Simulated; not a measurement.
Ge as a substitutional atom in several crystals

Calculated with a plane-wave PAW code (scalar-relativistic, PAW set soft_2), not measured. Atoms are relaxed in small periodic supercells at the host's cell. Formation energies are those of the neutral defect, with atoms from and to the elements' standard states and no corrections; they are left out where an element with a U changes, an open 4f shell is known to end too high at times, atoms moved far or the cell holds a carrier in a band. Distances are those to the atoms of the nearest element, out to 1.25 times the shortest (mean and range); atoms of other elements can lie among them. They are left out where the atom moved off its site or the cell is too small to hold the shell. Moments under 0.05 μB aren't shown.

| host | gap of the host (eV) | method | host atoms | formation energy (eV) | nearest element, host → defect (Å) |
| --- | --- | --- | --- | --- | --- |
| SiC (group 216), on Si | 1.2 | PBEsol | 32 | 1.34 | 4 C: 1.89 → 1.95 |
| SnO2 (group 136), on Sn | 0.9 | PBEsol | 24 | 0.53 | 6 O: 2.07 → 1.96 (1.94 to 2.00) |
| SnO2 (group 136), on Sn | 0.7 | PBE | 24 | 0.68 | 6 O: 2.09 → 1.98 (1.96 to 2.03) |
| Si (group 227), on Si | 0.6 | PBE | 54 | 0.07 | 4 Si: 2.37 → 2.41 |
| Si (group 227), on Si | 0.5 | PBEsol | 32 | ? | ? |

Question: What does the calculation give for the withheld row?

Answer: formation energy (eV): 0.04; nearest element, host → defect (Å): 4 Si: 2.35 → 2.39.

Among the PBEsol rows the formation energy rises in the order Si (group 227), on Si (0.04), SnO2 (group 136), on Sn (0.53), SiC (group 216), on Si (1.34).

Caveats: atoms kept the symmetry of the start, so a distorted state could lie lower; small cells.

Timing: 20 of the runs behind this (inputs of 2 to 54 atoms) took 0.87 to 52 s of wall time each (median 2.8 s), on 8 threads of various AMD EPYC and Arm Neoverse processors. Of these: PBEsol cell relaxation (3 runs, 2 to 6 atoms), 0.87 to 4.1 s each; PBE cell relaxation (2 runs, 2 to 6 atoms), 3.7 to 6.4 s each; PBE single point (2 runs, 24 to 54 atoms), 2.5 to 12 s each; PBE relaxation (2 runs, 24 to 54 atoms), 17 to 52 s each. Each time covers all that its run computed. The machines were shared with other jobs. The program was a development build.
